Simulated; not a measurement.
Layered crystal of CdI2, relaxed:

Space group P3m1 (No. 156). a = 4.242 Å, b = 4.242 Å, c = 34.135 Å, α = 90.00°, β = 90.00°, γ = 120.00°
| atom | site | symmetry | x | y | z |
| --- | --- | --- | --- | --- | --- |
| Cd | 1a | 3m. | 0.0000 | 0.0000 | 0.0500 |
| Cd | 1c | 3m. | 0.6667 | 0.3333 | 0.8500 |
| Cd | 1c | 3m. | 0.6667 | 0.3333 | 0.4500 |
| Cd | 1c | 3m. | 0.6667 | 0.3333 | 0.6500 |
| Cd | 1c | 3m. | 0.6667 | 0.3333 | 0.2500 |
| I | 1b | 3m. | 0.3333 | 0.6667 | 0.1993 |
| I | 1a | 3m. | 0.0000 | 0.0000 | 0.9007 |
| I | 1c | 3m. | 0.6667 | 0.3333 | 0.1007 |
| I | 1a | 3m. | 0.0000 | 0.0000 | 0.3007 |
| I | 1b | 3m. | 0.3333 | 0.6667 | 0.9993 |
| I | 1a | 3m. | 0.0000 | 0.0000 | 0.5007 |
| I | 1a | 3m. | 0.0000 | 0.0000 | 0.7007 |
| I | 1b | 3m. | 0.3333 | 0.6667 | 0.3993 |
| I | 1b | 3m. | 0.3333 | 0.6667 | 0.5993 |
| I | 1b | 3m. | 0.3333 | 0.6667 | 0.7993 |

Method: DFT PBE+D3(BJ), scalar-relativistic, plane waves, PAW. Plane waves to 420 eV, a k mesh through Γ of 9×9×1 on the computed 15-atom cell and Gaussian smearing (0.02 eV); no spin polarisation.

Q: What does it cost to take out one layer and relax it free-standing?

A: 14.0 meV/Å² (73 meV/atom). The layer's area changes by 0.0 %. The gap on the mesh goes from 2.27 eV to 2.50 eV. The layer is isolated along c and computed on a 9×9×1 mesh.

Gaps are read on the k meshes alone.

Spin-orbit coupling is left out, which matters for the bands of heavy elements. An odd mesh misses points on the zone edge, so a gap read on it can be too wide.

The reference crystal is a form of CdI2, which isn't its usual structure.

Cost: 2 runs of about 13 core-minutes in all, on Arm Neoverse N1 (shared hosts).